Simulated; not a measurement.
KMg3AlSi3H2O12, one structure, two calculations

Cell: a computed structure from the Materials Project (it need not be an observed phase), atoms as given.

```yaml
crystal:
  lattice:
    - [5.36147, 0.00000, 0.00000]
    - [2.68014, 4.64614, 0.00000]
    - [1.00170, 1.73023, 10.38861]
  atoms:
    - { symbol: K, position: [0.99901, 0.99529, 0.97864] }
    - { symbol: Mg, position: [0.33698, 0.82768, 0.50627] }
    - { symbol: Mg, position: [0.66610, 0.16023, 0.50526] }
    - { symbol: Mg, position: [0.99780, 0.50418, 0.50568] }
    - { symbol: Al, position: [0.66583, 0.73457, 0.76830] }
    - { symbol: Si, position: [0.33356, 0.39890, 0.77262] }
    - { symbol: Si, position: [0.33168, 0.26749, 0.23460] }
    - { symbol: Si, position: [0.66453, 0.59963, 0.23483] }
    - { symbol: H, position: [0.99938, 0.09773, 0.69091] }
    - { symbol: H, position: [0.01200, 0.90288, 0.30505] }
    - { symbol: O, position: [0.66456, 0.79635, 0.59981] }
    - { symbol: O, position: [0.33506, 0.45696, 0.61232] }
    - { symbol: O, position: [0.33134, 0.21301, 0.38955] }
    - { symbol: O, position: [0.66437, 0.53953, 0.38977] }
    - { symbol: O, position: [0.01265, 0.46743, 0.82746] }
    - { symbol: O, position: [0.99794, 0.46692, 0.17572] }
    - { symbol: O, position: [0.56475, 0.05812, 0.82851] }
    - { symbol: O, position: [0.42115, 0.61037, 0.82834] }
    - { symbol: O, position: [0.48683, 0.95540, 0.17607] }
    - { symbol: O, position: [0.50893, 0.44538, 0.17438] }
    - { symbol: O, position: [0.00005, 0.13288, 0.59792] }
    - { symbol: O, position: [0.00548, 0.86906, 0.39799] }
```

Sites (sets of like atoms) are named by element and the number of their first atom in this list.

First run. Level of theory: DFT, PBE, plane waves and PAW, scalar-relativistic, 420 eV cutoff, Γ-centred 5×5×3 k-points, Fermi–Dirac smearing 0.02 eV.

```csv
site,atom,V_zz (10²¹ V/m²),η
K,1,1.12,0.25
Mg3,3,-0.59,0.84
Mg4,4,1.05,0.54
Al,5,-0.60,0.01
Si6,6,0.53,0.06
Si7,7,-1.98,0.02
H9,9,4.49,0.00
H10,10,4.58,0.00
O11,11,2.04,0.04
O15,15,5.93,0.31
O17,17,5.87,0.30
O18,18,5.88,0.30
O21,21,13.24,0.01
O22,22,14.28,0.01
```

Second run. The same atoms and settings, except that the functional is r2SCAN and the cutoff is 500 eV.

Problem. Given the first result, estimate the second.

Solution. 

```tsv
site	atom	V_zz	η	change of V_zz
K	1	1.20	0.25	+0.08
Mg3	3	-0.61	0.80	-0.02
Mg4	4	1.05	0.53	0.00
Al	5	-0.61	0.00	-0.01
Si6	6	0.54	0.05	+0.01
Si7	7	-2.02	0.02	-0.04
H9	9	4.41	0.00	-0.08
H10	10	4.51	0.00	-0.07
O11	11	1.89	0.04	-0.15
O15	15	5.80	0.29	-0.13
O17	17	5.74	0.29	-0.13
O18	18	5.75	0.29	-0.13
O21	21	13.72	0.01	+0.48
O22	22	14.82	0.01	+0.54
```

The largest change of V_zz is on O22, from 14.28 to 14.82. In per cent, |V_zz| changes by +6 on K, +1 to +3 on Mg, +1 on Al, +1 to +2 on Si, -2 on H, -7 to +4 on O (all sites that start above 0.5). The table leaves out 8 of the 22 sites, with |V_zz| up to 9.57; their tensors move by 0.12 at most along any direction. The statements above cover all sites.

For the second run: At this cell the principal stresses reach 5 GPa in size with r2SCAN, which can matter for small gradients. The largest force is 0.5 eV/Å, so the atoms aren't at the calculated equilibrium and relaxing them would move these values. With these PAW files V_zz is typically within 2 to 3 % of all-electron values, but misses above 10 % occur on Al.

Time and hardware: of two timed runs behind this (inputs of 22 atoms), the shorter took 48 s of wall time and the longer 1.7 min, on one thread of AMD EPYC 9R45 (Zen 5). Launch command: `dft run input.yaml --threads 1 --pin off --max-ram 2560MiB --backend cpu --events-out ev --progress --plain --runs-dir out`. The hosts were shared with other jobs. The program was a development build.
